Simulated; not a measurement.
Ba2MgWO6 (started from an entry of an open crystallographic database), relaxed with r2SCAN. Space group Fm-3m (No. 225), cubic; a = 8.113 Å in the conventional setting, 13.35 Å³ an atom. Around Ba lie 12 O at 2.87 Å; around Mg lie 6 O at 2.13 Å; around W lie 6 O at 1.93 Å; around O lie 1 W at 1.93 Å and 1 Mg at 2.13 Å and 4 Ba at 2.87 Å.

```xyz
10
Lattice="0.0000 4.0565 4.0565 4.0565 0.0000 4.0565 4.0565 4.0565 0.0000" Properties=species:S:1:pos:R:3 pbc="T T T"
Ba    2.0282    2.0282    2.0282
Ba    6.0847    6.0847    6.0847
Mg    0.0000    0.0000    0.0000
W     4.0565    4.0565    4.0565
O     2.1254    4.0565    4.0565
O     4.0565    2.1254    4.0565
O     5.9875    4.0565    4.0565
O     4.0565    5.9875    4.0565
O     4.0565    4.0565    2.1254
O     4.0565    4.0565    5.9875
```

The questions ask for values computed with a plane-wave code on this geometry. No magnetic order and no zero-point or thermal motion.

Given (6×6×6 mesh): With PBE the valence top lies at Γ and the conduction bottom at X, 2.99 eV higher; the smallest vertical gap, at X, is 3.03 eV.

(1) Estimate the gap with PBE+SOC on 6×6×6.

(2) How does the gap change from PBE to r2SCAN (6×6×6)?

(3) How does the gap change from PBE to HSE06 (4×4×4)?

(4) What does PBE0 give for the gap (4×4×4 mesh)?

(5) How strongly does the crystal screen a field with clamped ions (r2SCAN)?

Results:

(1) With PBE+SOC the valence top lies at Γ and the conduction bottom at X, 2.96 eV higher; the smallest vertical gap, at X, is 3.02 eV. The gap differs by -0.02 eV from PBE's.

(2) With r2SCAN the valence top lies at Γ and the conduction bottom at X, 3.33 eV higher; the smallest vertical gap, at X, is 3.38 eV. The gap differs by +0.34 eV from PBE's.

(3) The HSE06 gap is indirect, 4.34 eV (Γ to X), below the direct gap of 4.39 eV at X. The gap differs by +1.36 eV from PBE's.

(4) The PBE0 gap is indirect, 5.10 eV (Γ to X), below the direct gap of 5.16 eV at X. The gap differs by +2.12 eV from PBE's.

(5) The electronic dielectric tensor ε∞ is 4.22 in all directions. Born charges, averaged over directions: Ba +2.79, Mg +2.88, W +6.54, O -2.50 e. The program notes that the ground state's band table doesn't vouch for all the bands that the response reads.

Only the levels marked +SOC include spin-orbit coupling.

The meshes of the hybrids are coarse, so their gaps aren't converged to the digits shown.

Cost: 8 timed runs behind this (inputs of 10 atoms) took 5.9 to 79 s of wall time each (median 18 s), on 2 threads of AMD EPYC 7R13 (Zen 3), plus one NVIDIA H100 GPU for 4 of the runs. Among them: PBE band structure, 5.9 s on 2 threads; r2SCAN single point, 6.6 s on 2 threads; PBE relaxation, 16 s on 2 threads; r2SCAN relaxation, 20 s on 2 threads; HSE06 single point, 75 s on one NVIDIA H100 GPU, with 2 threads; PBE0 single point, 79 s on one NVIDIA H100 GPU, with 2 threads. Each time covers all that its run computed. The hosts were shared, and the program was a development build.
